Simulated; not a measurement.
The system is AsP.

```xyz
2
Lattice="1.8426 1.0638 3.3263 -1.8426 1.0638 3.3263 0.0000 -2.1277 3.3263" Properties=species:S:1:pos:R:3 pbc="T T T"
As    0.0000    0.0000    7.7089
P     0.0000    0.0000    2.2700
```

The cell comes from a database or a generator and needn't be the stable form of this composition.

* Program: an electronic-structure code
* Task: relaxation of cell and atoms
* Functional: r2SCAN
* Dispersion: rVV10
* Potentials or basis: built-in PAW
* Cutoff: 500 eV (not typed: the program's choice for these potentials)
* k mesh: 9 × 9 × 9
* Occupations: fermi-dirac, width 0.05 eV
* Spin: no spin polarisation

At the start: volume 19.56 Å³/atom.

How do energy, volume and symmetry change on relaxing?

It ends after 6 steps and the volume is 19.10 Å³/atom (-2.4 %); space group R3m (No. 160, to 0.05 Å).

Step by step:
| step | energy change (eV) | largest force (eV/Å) | volume (Å³) |
| --- | --- | --- | --- |
| 1 | 0.0000 | 0.2344 | 39.12 |
| 2 | -0.0115 | 0.1756 | 37.74 |
| 3 | -0.0138 | 0.0332 | 38.04 |
| 4 | -0.0140 | 0.0023 | 38.13 |
| 5 | -0.0140 | 0.0018 | 38.20 |
| 6 | -0.0139 | 0.0018 | 38.20 |

Final structure:
```cif
data_structure
_symmetry_space_group_name_H-M 'P 1'
_symmetry_Int_Tables_number 1
_cell_length_a 3.9486
_cell_length_b 3.9486
_cell_length_c 3.9486
_cell_angle_alpha 54.739
_cell_angle_beta 54.739
_cell_angle_gamma 54.739
_cell_volume 38.20
loop_
_atom_site_label
_atom_site_type_symbol
_atom_site_fract_x
_atom_site_fract_y
_atom_site_fract_z
_atom_site_occupancy
As1 As 0.77347 0.77347 0.77347 1
P1 P 0.22653 0.22653 0.22653 1
```

Caveat: the plane-wave basis is chosen anew once the cell has moved, so the energies of steps on either side of that aren't comparable; pairwise dispersion overbinds metals, which lowers pressure and volume; the PAW data sets come from PBE, with cores solved anew for the run's functional, which leaves a small shift of forces and pressure.

The run behind this (2 atoms in its input) needed 49 s (wall time) on 2 threads of Arm Neoverse V2, with a peak memory of 0.62 GiB. Launch command: `dft run input.yaml --threads 2 --pin off --max-ram 5632MiB --backend cpu --events-out ev --progress --plain --runs-dir out`. The host was shared, so the time is rough. The program was a development build.
